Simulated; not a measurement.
**Be₄Si₂H₂O₉ — electric field gradients**

The cell is a computed structure from the Materials Project (it need not be an observed phase).

```cif
data_Be4Si2H2O9
_symmetry_space_group_name_H-M 'Cmc2_1'
_symmetry_Int_Tables_number 36
_cell_length_a 8.7809
_cell_length_b 15.4008
_cell_length_c 4.6117
_cell_angle_alpha 90.000
_cell_angle_beta 90.000
_cell_angle_gamma 90.000
loop_
_atom_site_label
_atom_site_type_symbol
_atom_site_symmetry_multiplicity
_atom_site_Wyckoff_symbol
_atom_site_fract_x
_atom_site_fract_y
_atom_site_fract_z
Be1 Be 8 b 0.1727 0.9476 0.0058
Be5 Be 8 b 0.3258 0.7801 0.0015
Si Si 8 b 0.6757 0.1144 0.0027
H13 H 4 a 0.5000 0.6359 0.3160
H15 H 4 a 0.5000 0.6981 0.8033
O17 O 8 b 0.7117 0.1245 0.3503
O21 O 8 b 0.7897 0.0423 0.8542
O25 O 8 b 0.7093 0.2090 0.8493
O29 O 4 a 0.5000 0.9143 0.4434
O31 O 4 a 0.5000 0.5877 0.4533
O33 O 4 a 0.5000 0.7455 0.9441
```

One atom of each set is listed; the run and its k-mesh use a cell of 34 atoms with edges of 8.86, 8.86, 4.61 Å.

Level of theory: DFT, PBE, plane waves and PAW, scalar-relativistic, 420 eV cutoff, Γ-centred 3×3×5 k-points, Fermi–Dirac smearing 0.02 eV.

Conventions: |V_zz| ≥ |V_yy| ≥ |V_xx|, η = (V_xx − V_yy)/V_zz, C_Q = eQV_zz/h.

9Be: I = 3/2, Q = 52.88 mb; 2H: I = 1, Q = 2.858 mb; 17O: I = 5/2, Q = -25.58 mb. Nuclear quadrupole moments: year-2017 set (Pyykkö).

| site | atoms | first shell | V_zz (10²¹ V/m²) | η | C_Q (MHz) |
| --- | --- | --- | --- | --- | --- |
| Be1 | 4 | 4 O at 1.63–1.67 Å | -0.20 | 0.56 | -0.258 |
| Be5 | 4 | 4 O at 1.64–1.66 Å | -0.15 | 0.65 | -0.186 |
| Si | 4 | 4 O at 1.63–1.65 Å | 0.45 | 0.81 | – |
| H13 | 2 | 1 O at 0.98 Å | 3.96 | 0.08 | 0.274 |
| H15 | 2 | 1 O at 0.98 Å; also 1 O at 2.34 Å | 3.91 | 0.08 | 0.270 |
| O17 | 4 | 1 Si at 1.64 Å, 2 Be at 1.66–1.67 Å | -6.56 | 0.71 | 4.06 |
| O21 | 4 | 1 Si at 1.64 Å, 2 Be at 1.65 Å | -6.44 | 0.80 | 3.98 |
| O25 | 4 | 2 Be at 1.64–1.65 Å, 1 Si at 1.65 Å | -6.33 | 0.72 | 3.92 |
| O29 | 2 | 2 Si at 1.63 Å, angle 143°; also 2 Be at 3.28 Å | 9.19 | 0.18 | -5.69 |
| O31 | 2 | 1 H at 0.98 Å, 2 Be at 1.63 Å | 11.94 | 0.61 | -7.39 |
| O33 | 2 | 1 H at 0.98 Å, 2 Be at 1.64 Å | 11.69 | 0.62 | -7.23 |

At H13 and H15 V_zz points along its bond to O (within 1°) in each case. At O17 and O25 V_zz stands upright on the plane through its three neighbours (within 4°) in each case. At O31 and O33 V_zz points along its shortest bond, to H (within 2°) in each case.

Si has no stable isotope with a ground-state quadrupole moment in the table, so no C_Q is given.

Cost: the run behind this (34 atoms in its input) took 92 s (wall time) on one thread of Arm Neoverse V1. Command: `dft run input.yaml --threads 1 --pin off --max-ram 2560MiB --backend cpu --events-out ev --progress --plain --runs-dir out`. The host was shared, so the time is rough. The program was a development build.
